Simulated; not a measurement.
All-electron card of TiAu

```xyz
4
Lattice="3.3223 0.0000 0.0000 0.0000 3.3223 0.0000 0.0000 0.0000 6.1029" Properties=species:S:1:pos:R:3 pbc="T T T"
Ti    0.0000    1.6611    5.2760
Ti    1.6611    0.0000    0.8270
Au    0.0000    1.6611    2.1992
Au    1.6611    0.0000    3.9038
```

Atoms are numbered in the order listed.

Conventional cell: a = 3.322 Å, b = 3.322 Å, c = 6.103 Å, α = 90.00°, β = 90.00°, γ = 90.00°. Ti (atom 1) has 6 Au at 2.72 to 3.08 Å and 4 Ti at 2.87 Å as nearest neighbours. Around Au (atom 3) lie 6 Ti at 2.72 to 3.08 Å and 4 Au at 2.90 Å.

The cell is the one relaxed in the Materials Project (mp-998972), not relaxed further here; entries there can be hypothetical.

No spin–orbit coupling, which matters for the heavy atoms here.

Levels of theory: DFT, PBE, all-electron LAPW, scalar-relativistic; DFT, PBE, PAW with the program's default frozen-core files, scalar-relativistic.

For LAPW: a Γ-centred 12×12×7 k mesh, Fermi–Dirac smearing of 0.08 eV, basis error target 0.5 meV/atom, no spin polarisation. PAW takes a cutoff of 420 eV at this cell. The runs share mesh, smearing and spin set-up. Values come from LAPW unless marked.

| Quantity | Value |
| --- | --- |
| Pressure at this cell | 28.3 kbar |
| Stress xx, yy, zz (compression positive) | 3.09, 3.09, 2.33 GPa |
| Band gap | none: bands cross the Fermi level, a metal |
| Largest force | 0.110 eV/Å on Ti1 |
| Bader charges (from the PAW run) | Ti1 +0.96, Au3 -0.96 e |
| Volume per atom | 16.84 Å³ |

(1) Density of states at the Fermi level (0.2 eV bin): what does the calculation give?

(2) Predict this quantity. Löwdin charges (with 0.74 e of the cell spilling out of the atomic basis, so their sizes and signs hang on that basis).

## Answers

(1) 2.19 states/eV per cell.

(2) Ti1 0.15, Au3 0.22 e.

Of two timed runs behind this (inputs of 4 atoms), the shorter needed 58 s of wall time and the longer 5 min, on one thread (processor not recorded). Launch command: `dft run input.yaml --threads 1 --pin off --max-ram 3072MiB --backend cpu --events-out ev --progress --plain --runs-dir out`. The program was a development build.
